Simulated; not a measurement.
Ti2AlC:

```
Ti Al C
1.0
     3.05745    0.00000    0.00000
    -1.52872    2.64783    0.00000
     0.00000    0.00000   13.68598
Ti Al C
4 2 2
Cartesian
  0.0000 1.7652 5.6932
  1.5287 0.8826 12.5362
  1.5287 0.8826 7.9928
  0.0000 1.7652 1.1498
  1.5287 0.8826 3.4215
  0.0000 1.7652 10.2645
  0.0000 0.0000 6.8430
  0.0000 0.0000 0.0000
```

The cell comes from a database or a generator and needn't be the stable form of this composition.

* Program: an electronic-structure code
* Task: relaxation of cell and atoms
* Functional: LDA
* Potentials or basis: built-in PAW
* Cutoff: 420 eV (not typed: the program's choice for these potentials)
* k mesh: 10 × 10 × 2
* Occupations: fermi-dirac, width 0.05 eV
* Spin: no spin polarisation

At the start: volume 13.85 Å³/atom.

How do energy, volume and symmetry change on relaxing?

It ends after 8 steps and the volume is 13.29 Å³/atom (-4.1 %); space group P6_3/mmc (No. 194, to 0.05 Å).

Step by step:
```tsv
step	energy change (eV)	largest force (eV/Å)	volume (Å³)
1	0.0000	0.5456	110.80
2	-0.0946	0.3130	104.75
3	-0.1151	0.0062	106.44
4	-0.1153	0.0086	106.33
5	-0.1154	0.0001	106.34
6	-0.1119	0.0002	106.34
7	-0.1119	0.0001	106.30
8	-0.1119	0.0001	106.30
```

Final structure:
```yaml
crystal:
  lattice:
    - [3.01388, 0.00000, 0.00000]
    - [-1.50694, 2.61010, 0.00000]
    - [0.00000, 0.00000, 13.51311]
  atoms:
    - { symbol: Ti, position: [0.33333, 0.66667, 0.41647] }
    - { symbol: Ti, position: [0.66667, 0.33333, 0.91647] }
    - { symbol: Ti, position: [0.66667, 0.33333, 0.58353] }
    - { symbol: Ti, position: [0.33333, 0.66667, 0.08353] }
    - { symbol: Al, position: [0.66667, 0.33333, 0.25000] }
    - { symbol: Al, position: [0.33333, 0.66667, 0.75000] }
    - { symbol: C, position: [0.00000, 0.00000, 0.50000] }
    - { symbol: C, position: [0.00000, 0.00000, 0.00000] }
```

Caveat: the plane-wave basis is chosen anew once the cell has moved, so the energies of steps on either side of that aren't comparable; the PAW data sets come from PBE, with cores solved anew for the run's functional, which leaves a small shift of forces and pressure.

The LDA cell relaxation behind this (8 atoms in its input) took 44 s of wall time on 4 threads of Intel Xeon at 2.5 GHz (Skylake/Cascade Lake), with a peak memory of 0.54 GiB. Launch command: `dft run input.yaml --threads 4 --pin off --max-ram 11264MiB --backend cpu --events-out ev --progress --plain --runs-dir out`. The host was shared with other jobs. The program was a development build.
